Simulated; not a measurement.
**One structure, 3 elements: TiO2, ZrO2, HfO2**

Plane-wave DFT with scalar-relativistic PAW potentials, cutoff 420 eV, Γ-centred meshes chosen by cell and gap, Gaussian smearing with energies taken to zero width. Every cell was relaxed (cell and atoms) in a run of its own, within the symmetry of its start. Functional: PBE.

All members share space group I-42d and the same sites; only the element on one set of sites changes (Ti, Zr, Hf). Members needn't be the stable form of their composition. Energies over the elements, where given, are against the elements' standard states in the same functional (H₂, N₂, O₂ and halogens uncorrected, Hg as a solid). The first member:

Space group I-42d (No. 122). a = 5.931 Å, b = 5.931 Å, c = 8.405 Å, α = 90.00°, β = 90.00°, γ = 90.00°
```json
{"atom": "Ti", "site": "4a", "symmetry": "-4..", "x": "0.0000", "y": "0.0000", "z": "0.0000"}
{"atom": "O", "site": "8d", "symmetry": ".2.", "x": "0.0019", "y": "0.2500", "z": "0.1250"}
```

| compound | V (Å³/atom) | a (Å) | c (Å) | gap on mesh (eV) | energy over elements (eV/atom) |
| --- | --- | --- | --- | --- | --- |
| TiO2 | 24.64 | 5.931 | 8.405 | 3.27 | -3.027 |
| HfO2 | 30.57 | 6.371 | 9.039 | 4.53 | -3.223 |

Problem. Predict the member with Zr.

Solution. V (Å³/atom) 31.18, a (Å) 6.406, c (Å) 9.117, gap on mesh (eV) 4.70, energy over elements (eV/atom) -3.187. Interpolating linearly in period between Ti and Hf would give 27.61 Å³/atom (11.5 % too small) and a gap of 3.90 eV, with -3.125 eV/atom over the elements. Over the whole series the volume has no steady trend down the group (least for Ti); the gap has no steady trend; binding against the elements strengthens. Hf is no larger than Zr here (30.57 against 31.18 Å³/atom), as one expects from the lanthanide contraction and relativistic shrinking of 6s.

Spin-orbit coupling is left out, which matters for the bands of heavy elements.

Time and hardware: 7 timed runs behind this (inputs of 2 to 6 atoms) took 5.6 to 56 s of wall time each (median 29 s), on 1 to 4 threads of Arm Neoverse V1 or Arm Neoverse V2 (where recorded). Launch command of the longest: `dft run input.yaml --threads 1 --pin off --max-ram 2560MiB --backend cpu --events-out ev --progress --plain --runs-dir out`. Some hosts were shared with other jobs. The program was a development build.
